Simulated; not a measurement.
The following input was run with an electronic-structure code.

```yaml
crystal:
  lattice:
    - [-1.8135, 1.8135, 3.7275]
    - [1.8135, -1.8135, 3.7275]
    - [1.8135, 1.8135, -3.7275]
  atoms:
    - { symbol: Ta, position: [0.0, 0.0, 0.0] }
    - { symbol: Ni, position: [0.75, 0.25, 0.5] }
    - { symbol: Ni, position: [0.25, 0.75, 0.5] }
    - { symbol: Ni, position: [0.5, 0.5, 0.0] }
basis:
  ecutwfc: 420
kpoints:
  mp_grid: { grid: [16, 16, 16] }
hamiltonian:
  xc: pbesol
scf:
  occupations: { method: gaussian, width: 0.1 }
output:
  forces: true
  stress: true
  eigenvalues: true
relax:
  adjacent_minimum: "off"
  f_tol: 0.005
  max_steps: 80
  cell: { stress_tol: 0.05 }
```

Command:
```bash
dft run input.yaml --threads 1 --pin off --max-ram 2560MiB --backend cpu --events-out ev --progress --plain --runs-dir out
```

Theory: DFT PBEsol, scalar-relativistic, plane waves, PAW.

Part of what the program printed, abridged (final results; tables in files aren't shown):

```
SCF 5 converged in 6 iterations: F = -27222.978564 eV  dr2 = 6.78e-13
SCF converged after 6 iterations
Free energy (F): -27222.978564 eV
Harris-Foulkes:  -27222.978564 eV  (|F-HF|=1.09e-11)
Internal energy: -27222.971836 eV  (E = F + TS)
E sigma→0 (E₀):  -27222.975200 eV
Entropy (-TS):   -0.006728 eV (-1.682 meV/atom)
Fermi energy:    19.876598 eV
--- Per-component energies (eV) ---
  E_band       = -869.273336
  E_kinetic    = 1220.418321
  E_local      = -11268.576460  (includes V_loc(G=0)·N_el)
  E_nonlocal   = 1922.536971
  E_hartree    = 4737.311303
  E_xc         = -473.543794
  E_vxc        = -535.928520  (∫ρ·V_xc dr)
  E_paw        = -13055.334224  (= ΣΔE_a)
  E_vpaw       = -1682.347907  (= ΣTr[D̂ρ^β])
  E_aug_tail   = 0.001708  (compensation charges beyond the density's cutoff)
  E_ewald      = -10306.591175
  E_core_change = 0.805513  (= ΣΔE_core)
  E_smearing   = -0.006728  (= −TS)
--- Forces (eV/Å), atoms counted from 1 ---
  atom   1  Ta     0.00000000     0.00000000     0.00000000
  atom   2  Ni     0.00000000     0.00000000     0.00000000
  atom   3  Ni     0.00000000     0.00000000     0.00000000
  atom   4  Ni     0.00000000     0.00000000     0.00000000
--- Stress (GPa, compression-positive) ---
        0.005478       0.000000       0.000000
        0.000000       0.005478       0.000000
        0.000000       0.000000       0.021427
  P = ⅓ Tr σ = 0.0108 GPa (0.108 kbar)
--- Band table (eV; the first three rows and the last of 349) ---
  k-point 0: bands = ["-83.2025", "-83.1804", "-83.1695", "-48.1140", "-43.8450", "-43.8450", "-43.7929", "-43.7631", "-43.7385", "-43.7385", "-43.6501", "-43.6501", "-43.5327", "-14.6421", "-14.6421", "-14.6415", "10.4920", "14.7665", "15.3402", "15.5801", "16.3379", "16.9738", "16.9738", "17.1249", "17.1249", "17.5533", "17.8777", "17.8777", "18.3503", "18.6007", "18.9632", "19.5653", "21.0299", "21.0373", "21.2325", "21.2325", "21.9368", "23.7594", "27.7132", "27.7132", "28.5063"]
  k-point 1: bands = ["-83.2022", "-83.1804", "-83.1699", "-48.1141", "-43.8460", "-43.8449", "-43.7922", "-43.7625", "-43.7391", "-43.7349", "-43.6537", "-43.6498", "-43.5328", "-14.6471", "-14.6450", "-14.6413", "10.6088", "14.8406", "15.4220", "15.6262", "16.3782", "16.8448", "17.0282", "17.0527", "17.1608", "17.5842", "17.8444", "17.8871", "18.3709", "18.6031", "18.9357", "19.5070", "20.5319", "20.9401", "21.0541", "21.2150", "22.7217", "23.3731", "27.6945", "27.7533", "28.5523"]
  k-point 2: bands = ["-83.2014", "-83.1802", "-83.1708", "-48.1140", "-43.8485", "-43.8444", "-43.7901", "-43.7609", "-43.7411", "-43.7247", "-43.6640", "-43.6492", "-43.5330", "-14.6605", "-14.6531", "-14.6408", "10.9516", "15.0486", "15.6614", "15.7582", "16.4982", "16.5059", "16.8494", "17.1754", "17.2661", "17.6656", "17.7608", "17.9315", "18.3656", "18.6025", "18.8585", "19.3832", "19.6726", "20.7014", "21.0786", "21.1673", "22.5296", "23.7988", "27.5339", "27.6144", "27.8468"]
  k-point 348: bands = ["-83.1958", "-83.1872", "-83.1696", "-48.1168", "-43.8515", "-43.8515", "-43.7776", "-43.7619", "-43.7300", "-43.7300", "-43.6520", "-43.6520", "-43.5446", "-14.6642", "-14.6406", "-14.6406", "12.9760", "13.8616", "14.3175", "15.3139", "15.6143", "15.6143", "16.3893", "16.6973", "17.8145", "18.3813", "18.3931", "18.3931", "18.9241", "18.9241", "19.0447", "19.0935", "19.5644", "21.6142", "22.4690", "22.5393", "22.5393", "22.9435", "22.9435", "23.5756", "30.6723"]
--- Relaxed structure (4 steps of the walk, 4 accepted, 1 SCFs on fresh bases) ---
  F+E_penalty+E_count = -27222.97856401 eV   max|allowed force component| = 3.469e-17 eV/Å   (the final SCF, on the basis selected at the relaxed cell)
  cell:  # Å, volume = 47.6060 Å³
    - [-1.79453225, 1.79453225, 3.69571784]
    - [1.79453225, -1.79453225, 3.69571784]
    - [1.79453225, 1.79453225, -3.69571784]
  atoms:
    - { symbol: Ta, position: [0.0, 0.0, 0.0] }
    - { symbol: Ni, position: [0.75, 0.25, 0.49999999] }
    - { symbol: Ni, position: [0.25, 0.75, 0.49999999] }
    - { symbol: Ni, position: [0.50000000, 0.50000000, 0.0] }
```

The relaxation met its thresholds.

The run took 57 s on 1 thread of AMD EPYC 9R45 96-Core Processor (Zen 5) (shared host), peak memory 0.79 GiB.

Spin–orbit coupling is left out, which can shift energies with elements as heavy as these.